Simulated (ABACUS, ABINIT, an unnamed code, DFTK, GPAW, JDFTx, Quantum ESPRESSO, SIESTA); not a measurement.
One calculation of ZrB, 8 ways

```
Zr B
1.0
     0.00000    2.32500    2.32500
     2.32500    0.00000    2.32500
     2.32500    2.32500    0.00000
Zr B
1 1
Direct
  0.99841 0.00989 0.00417
  0.50243 0.49132 0.51522
```

Atoms were shifted at random by some hundredths of an Å from the given cell, which wasn't relaxed again for these runs.

Alike in all runs: task single point; functional PBE; k mesh 10 × 10 × 10; occupations fermi-dirac, width 0.05 eV; no spin polarisation; no spin-orbit coupling. Pressure is positive in compression and, in plane waves, holds the error of the finite cutoff, which the unnamed code's Pulay term estimates and takes out.

| program and potentials | plane-wave cutoff (eV) | notes | band gap (eV) | pressure (GPa) | largest force (eV/Å) | energy over the undisturbed cell (meV/atom) |
| --- | --- | --- | --- | --- | --- | --- |
| SIESTA, files PseudoDojo sr-pbe-0.4.1-standard, DZP (energy shift 0.003 Ry; two zetas on semicore shells) | - | atomic basis | no gap | 35.90 | 0.539 | 6.86 |
| DFTK, PseudoDojo SR PBE 0.4.1 standard (PBE) | 1034 | - | no gap | 34.73 | 0.503 | - |
| unnamed code, unnamed-code PAW (earlier soft set) | 420 | Pulay term of +0.06 GPa included | no gap | 34.79 | 0.502 | 6.34 |
| Quantum ESPRESSO, SSSP 1.3 efficiency PBE | 748 | - | no gap | 34.49 | 0.501 | 6.33 |
| GPAW, GPAW PAW data sets (gpaw-data 1.2.1) | 800 | - | no gap | 34.09 | 0.499 | 6.31 |
| JDFTx, PseudoDojo-SR-PBE-0.5-standard | 1034 | - | no gap | 34.76 | 0.503 | 6.36 |
| ABINIT, JTH PAW PBE v2.0 | 463 | - | no gap | 34.61 | 0.502 | 6.34 |
| ABACUS, PseudoDojo NC SR 0.4.1 PBE standard, plane waves | 1034 | - | no gap | 34.77 | 0.502 | 6.36 |

Force on atom 2 (B), eV/Å:

```csv
program and potentials,x,y,z
"SIESTA, files PseudoDojo sr-pbe-0.4.1-standard, DZP (energy shift 0.003 Ry; two zetas on semicore shells)",0.182,-0.364,0.352
"DFTK, PseudoDojo SR PBE 0.4.1 standard (PBE)",0.170,-0.341,0.329
"unnamed code, unnamed-code PAW (earlier soft set)",0.169,-0.340,0.328
"Quantum ESPRESSO, SSSP 1.3 efficiency PBE",0.169,-0.339,0.327
"GPAW, GPAW PAW data sets (gpaw-data 1.2.1)",0.168,-0.338,0.326
"JDFTx, PseudoDojo-SR-PBE-0.5-standard",0.170,-0.341,0.329
"ABINIT, JTH PAW PBE v2.0",0.169,-0.340,0.328
"ABACUS, PseudoDojo NC SR 0.4.1 PBE standard, plane waves",0.169,-0.340,0.328
```

None finds a gap. The pressure spans 34.09 (GPAW, GPAW PAW data sets (gpaw-data 1.2.1)) to 35.90 GPa (SIESTA, files PseudoDojo sr-pbe-0.4.1-standard, DZP (energy shift 0.003 Ry; two zetas on semicore shells)). The cell lies far from this level's equilibrium. Rows in atomic bases carry the error of their basis and grid, which can be large.

Differences between rows come from potentials, basis sets and numerical settings, since the functional is the same but for its coding. Runs on potential files found faulty are left out.

Timing (inputs of 2 atoms): PBE single point in the unnamed code, 8.6 s on one thread. The hosts were shared, and the unnamed code was a development build. The version of Quantum ESPRESSO was 7.5.
